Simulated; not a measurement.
## TiSi: energy along a strain

TiSi, Amm2, a = 3.799 Å, b = 3.613 Å, c = 4.279 Å (as given, not relaxed at this level: -1.9 GPa, forces to 0.04 eV/Å). The structure is a Materials Project entry; whether it is the stable form wasn't checked. The program: r2SCAN, PAW, 500 eV, Γ-centred 12×18×18 mesh on 2 atoms, Gaussian smearing 0.15 eV; no spin polarisation. Cell vectors (Å): 3.799 0.000 0.000; 0.000 1.807 2.139; 0.000 -1.807 2.139. The cell is strained by x per cent times the pattern (1 1 0 0 0 0) in the order xx yy zz yz xz xy (engineering shears), with fractional coordinates held. y is the free energy over the start, V0 = 14.684 Å³/atom.

```
x (%) y (meV/atom)
-4.00         50.31
-3.00         25.51
-2.00          9.34
 0.00          0.00
 1.00          5.50
 3.00         33.82
 4.00             ?
```

Problem. Fit y = c1 x + c2 x² + c3 x³ to the other rows, get the stiffness along the pattern, and predict the missing energy.

Solution. Least squares on the rows shown. y = 2.3613 x + 3.2972 x² − 0.10914 x³. The clamped-ion stiffness p·C·p = 2 × 32.97 eV × 160.2 / 14.684 Å³ = 719 GPa (second derivative at the start, which stands under stress). At x = 4.00 the fit asked for gives 55.22 meV/atom. The run gave 55.59 meV/atom, so the fit is 0.37 meV/atom too low, 0.67 % of the span of the series, against an rms of 0.03 meV/atom on the fitted rows. The row lies outside the fitted range. With a term in x⁴ added, a fit to the same known rows predicts 55.56 meV/atom, so most of the miss is curvature that the known rows already hold.

Stretching TiSi in the xy plane costs more energy than compressing it by the same amount, at both 3 and 4 per cent, but this doesn't mean that the lattice stiffens on expansion. The positive linear term reflects tensile stress in the starting cell, which places the minimum along this path at slight compression. The negative cubic term shows the usual anharmonicity: resistance grows as the atoms are pushed together and weakens as they are drawn apart. Overlap repulsion rises steeply at short distances, while Ti 3d–Si 3p hybridisation, probably the main source of the directional bonding here, fades on stretching.

The value of 719 GPa combines two axial constants with twice their coupling, at fixed length along z. It is therefore neither a Young's modulus nor a bulk modulus, and it can't show how stiffness is divided between the two in-plane directions. Letting the Ti and Si sublattices shift relative to each other along the polar axis could only lower it or leave it unchanged.

Time and hardware: 6 of the runs behind this (r2SCAN single point; inputs of 2 atoms) took 55 to 95 s of wall time each (median 70 s), on one thread of Arm Neoverse V1. Launch command: `dft run input.yaml --threads 1 --pin off --max-ram 2560MiB --backend cpu --events-out ev --progress --plain --runs-dir out`. The hosts were shared with other jobs. The program was a development build.
